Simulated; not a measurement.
Geometry optimisation: input, command and trajectory.

```yaml
crystal:
  lattice:
    - [-3.3717643488, 3.3717643488, 2.6537921453]
    - [3.3717643488, -3.3717643488, 2.6537921453]
    - [3.3717643488, 3.3717643488, -2.6537921453]
  atoms:
    - { symbol: Na, position: [0.1653995039, 0.6653995039, 0.8307990079] }
    - { symbol: Na, position: [0.6653995039, 0.8346004961, 0.5] }
    - { symbol: Na, position: [0.8346004961, 0.3346004961, 0.1692009921] }
    - { symbol: Na, position: [0.3346004961, 0.1653995039, 0.5] }
    - { symbol: Au, position: [0.75, 0.75, 0.0] }
    - { symbol: Au, position: [0.25, 0.25, 0.0] }
basis:
  ecutwfc: 420
kpoints:
  mp_grid: { grid: [8, 8, 8] }
hamiltonian:
  xc: pbesol
scf:
  occupations: { method: gaussian, width: 0.1 }
output:
  forces: true
  stress: true
  eigenvalues: true
relax:
  adjacent_minimum: "off"
  f_tol: 0.008
  max_steps: 50
  cell: { stress_tol: 0.08, p_target: 12.0 }
```

```bash
dft run input.yaml --threads 1 --pin off --max-ram 2560MiB --backend cpu --events-out ev --progress --plain --runs-dir out
```

Computed with an electronic-structure code, DFT PBEsol, scalar-relativistic, plane waves, PAW.

Of 5 frames 5 are shown, positions in Å and forces in eV/Å; the SCF threshold varies from step to step. Steps run on the plane waves of an earlier cell, with a Pulay correction in the pressure. The basis is chosen afresh for the last frame, the zero of the energies, and at times for earlier ones too; energy and pressure can step there, also at an unchanged geometry. Where two frames share a geometry here, they differ by under 2 meV/atom and 0.3 GPa. The relaxation lowers the enthalpy F + PV at the target pressure, so the free energy itself can rise.

```xyz
6
Lattice="-3.3718 3.3718 2.6538 3.3718 -3.3718 2.6538 3.3718 3.3718 -2.6538" Properties=species:S:1:pos:R:3:forces:R:3 pbc="T T T" step=1 free_energy_over_end_meV_per_atom=-76.90 pressure_GPa=8.62
Na    4.4871    1.1154    0.0000   -0.0821   -0.0821    0.0000
Na    2.2564    1.1154    2.6538    0.0821   -0.0821    0.0000
Na   -1.1154    2.2564    2.6538    0.0821    0.0821    0.0000
Na    1.1154    2.2564    0.0000   -0.0821    0.0821    0.0000
Au    0.0000    0.0000    3.9807    0.0000    0.0000    0.0000
Au    0.0000    0.0000    1.3269    0.0000    0.0000    0.0000
6
Lattice="-3.2406 3.2406 2.6326 3.2406 -3.2406 2.6326 3.2406 3.2406 -2.6326" Properties=species:S:1:pos:R:3:forces:R:3 pbc="T T T" step=2 free_energy_over_end_meV_per_atom=29.83 pressure_GPa=13.89
Na    4.2530    1.0124    0.0000   -0.0116   -0.0116    0.0000
Na    2.2283    1.0124    2.6326    0.0116   -0.0116    0.0000
Na   -1.0124    2.2283    2.6326    0.0116    0.0116    0.0000
Na    1.0124    2.2283    0.0000   -0.0116    0.0116    0.0000
Au    0.0000    0.0000    3.9489    0.0000    0.0000    0.0000
Au    0.0000    0.0000    1.3163    0.0000    0.0000    0.0000
6
Lattice="-3.2499 3.2499 2.6717 3.2499 -3.2499 2.6717 3.2499 3.2499 -2.6717" Properties=species:S:1:pos:R:3:forces:R:3 pbc="T T T" step=3 free_energy_over_end_meV_per_atom=-1.73 pressure_GPa=11.93
Na    4.2686    1.0187    0.0000    0.0018    0.0018    0.0000
Na    2.2311    1.0187    2.6717   -0.0018    0.0018    0.0000
Na   -1.0187    2.2311    2.6717   -0.0018   -0.0018    0.0000
Na    1.0187    2.2311    0.0000    0.0018   -0.0018    0.0000
Au    0.0000    0.0000    4.0076    0.0000    0.0000    0.0000
Au    0.0000    0.0000    1.3359    0.0000    0.0000    0.0000
6
Lattice="-3.2473 3.2473 2.6729 3.2473 -3.2473 2.6729 3.2473 3.2473 -2.6729" Properties=species:S:1:pos:R:3:forces:R:3 pbc="T T T" step=4 free_energy_over_end_meV_per_atom=-0.17 pressure_GPa=12.00
Na    4.2652    1.0178    0.0000    0.0003    0.0003    0.0000
Na    2.2295    1.0178    2.6729   -0.0003    0.0003    0.0000
Na   -1.0178    2.2295    2.6729   -0.0003   -0.0003    0.0000
Na    1.0178    2.2295    0.0000    0.0003   -0.0003    0.0000
Au    0.0000    0.0000    4.0094    0.0000    0.0000    0.0000
Au    0.0000    0.0000    1.3365    0.0000    0.0000    0.0000
6
Lattice="-3.2473 3.2473 2.6729 3.2473 -3.2473 2.6729 3.2473 3.2473 -2.6729" Properties=species:S:1:pos:R:3:forces:R:3 pbc="T T T" step=5 free_energy_over_end_meV_per_atom=0.00 pressure_GPa=12.00
Na    4.2652    1.0178    0.0000    0.0003    0.0003    0.0000
Na    2.2295    1.0178    2.6729   -0.0003    0.0003    0.0000
Na   -1.0178    2.2295    2.6729   -0.0003   -0.0003    0.0000
Na    1.0178    2.2295    0.0000    0.0003   -0.0003    0.0000
Au    0.0000    0.0000    4.0094    0.0000    0.0000    0.0000
Au    0.0000    0.0000    1.3365    0.0000    0.0000    0.0000
```

Time: 2.3 min on 1 thread of Arm Neoverse N1, with other jobs on the host, peak memory 0.52 GiB.

Spin–orbit coupling is left out, which can shift energies with elements as heavy as these.